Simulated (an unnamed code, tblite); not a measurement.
# MgSe with GFN2-xTB from a Python script

These are simulated results from tblite 0.8.0, not measurements. The cell began as a database structure and was relaxed with r2SCAN in plane waves (unnamed code). All runs are without spin polarisation.

Space group P6_3mc (No. 186), hexagonal; a = 4.223 Å, c = 6.813 Å in the conventional setting, 26.30 Å³ an atom. Around Mg lie 4 Se at 2.57–2.58 Å; around Se lie 4 Mg at 2.57–2.58 Å.

tblite solves periodic systems at the zone centre alone, so the script builds a cluster of 3×3×2 conventional cells (72 atoms), which folds in a coarse mesh of k points.

Input script:

```python
import json
from ase import Atoms
from ase.build import make_supercell
from ase.units import Bohr, GPa, Hartree
from tblite.interface import Calculator

atoms = Atoms(['Mg', 'Mg', 'Se', 'Se'],
              cell=[[4.222689, 0.0, -0.0], [-2.111344, 3.656956, 0.0], [-0.0, 0.0, 6.812544]],
              scaled_positions=[[0.666667, 0.333333, 0.498103], [0.333333, 0.666667, 0.998103], [0.666667, 0.333333, 0.876897], [0.333333, 0.666667, 0.376897]],
              pbc=True)
cluster = make_supercell(atoms, [[3, 0, 0], [0, 3, 0], [0, 0, 2]])
calc = Calculator('GFN2-xTB', cluster.numbers, cluster.positions / Bohr, lattice=cluster.cell[:] / Bohr, periodic=cluster.pbc)
calc.set('temperature', 0.02 / Hartree)
calc.set('max-iter', 150)
res = calc.singlepoint()
levels = res.get('orbital-energies') * Hartree
nv = round(res.get('orbital-occupations').sum() / 2)
cells = len(cluster) // len(atoms)
out = {'energy_per_cell': res.get('energy') * Hartree / cells, 'homo': levels[nv - 1], 'lumo': levels[nv],
       'stress': (-res.get('virial') * Hartree / cluster.get_volume() / GPa).tolist(), 'charges': res.get('charges')[:len(atoms)].tolist(), 'electrons': 2 * nv / cells}
json.dump(out, open('results.json', 'w'))
for key, value in out.items():
    print(key, value)
```

Command: `python run.py`.

The log:

```
------------------------------------------------------------
  cycle        total energy    energy error   density error
------------------------------------------------------------
      1     -125.5295438550  -1.2579828E+02   5.2564545E-01
      2     -135.9100579423  -1.0380514E+01   2.5211696E-01
      3     -138.0572410573  -2.1471831E+00   6.9312563E-02
      4     -138.3853146393  -3.2807358E-01   3.1808953E-02
      5     -137.7833180914   6.0199655E-01   9.0700574E-02
      6     -138.2881890514  -5.0487096E-01   4.1727864E-02
      7     -138.4872311012  -1.9904205E-01   1.5728590E-02
      8     -138.1964168400   2.9081426E-01   5.5282662E-02
      9     -138.1400991369   5.6317703E-02   5.9946929E-02
     10     -138.1391672750   9.3186193E-04   5.9920169E-02
     11     -138.4946958933  -3.5552862E-01   6.1098328E-03
     12     -138.4857571055   8.9387878E-03   1.1066247E-02
     13     -138.4982340631  -1.2476958E-02   1.6941379E-03
     14     -138.4982453161  -1.1252988E-05   1.6788712E-03
     15     -138.4984041232  -1.5880707E-04   1.1482236E-03
     16     -138.4985075466  -1.0342340E-04   5.6402216E-04
     17     -138.4985355113  -2.7964757E-05   1.9998541E-04
     18     -138.4985391097  -3.5983660E-06   6.1374278E-05
     19     -138.4985389153   1.9435689E-07   7.4858466E-05
     20     -138.4985394003  -4.8497728E-07   3.0048469E-05
     21     -138.4985393432   5.7123742E-08   3.8540267E-05
     22     -138.4985392230   1.2017225E-07   5.1946990E-05
     23     -138.4985394484  -2.2537969E-07   1.9064532E-05
------------------------------------------------------------

energy_per_cell -209.3742900411656
homo -12.196751361370595
lumo -9.610078611571096
stress [[0.6395903095434112, -1.657087083607843e-05, -1.9413793239640423e-06], [-1.657087083613001e-05, 0.6395743540320803, 1.1208602359377523e-06], [-1.941379323925137e-06, 1.1208602358907094e-06, 0.2142087443239296]]
charges [0.6327010973599753, 0.6327019864104524, -0.6327116069804193, -0.6326954827959128]
electrons 16.0
```

The cycle table is in hartree for the whole cluster, and the lines after it are in eV (the energy for one cell). The printed stress is in GPa and positive in compression, and the pressure is its mean diagonal.

GFN2-xTB gives a gap of 2.59 eV. On the same cell, plane-wave PBE (unnamed code, 12×12×4 k points and the special points) gives a gap of 2.66 eV and r2SCAN a gap of 3.35 eV; on shared hosts these took about 18 and 42 core-seconds on the 4-atom cell. Semilocal gaps usually lie below measured ones. xTB was fitted to molecules, so gaps, charges and pressures of solids can be far off, and the gap also depends on the size of the cluster.

The same script was run on cells scaled at fixed shape and fractional coordinates:

| volume (Å³/atom) | energy (meV/atom) | pressure (GPa, positive in compression) | gap (eV) |
| --- | --- | --- | --- |
| 23.14 | 65.1 | 6.83 | 4.12 |
| 24.72 | 17.4 | 3.10 | 3.25 |
| 26.30 | 0.0 | 0.50 | 2.59 |
| 27.88 | 4.2 | -1.26 | 2.08 |
| 29.46 | 22.8 | -2.45 | 1.68 |

A Birch-Murnaghan fit puts the minimum at 26.72 Å³/atom, 1.6 % above the given cell, with a bulk modulus of 32.7 GPa at fixed shape.

xTB was fitted mostly to molecules, and a small cluster samples few k points, so gaps, pressures and kinks along a curve can be far from a solid's.

The runs are scalar-relativistic, without spin-orbit coupling.
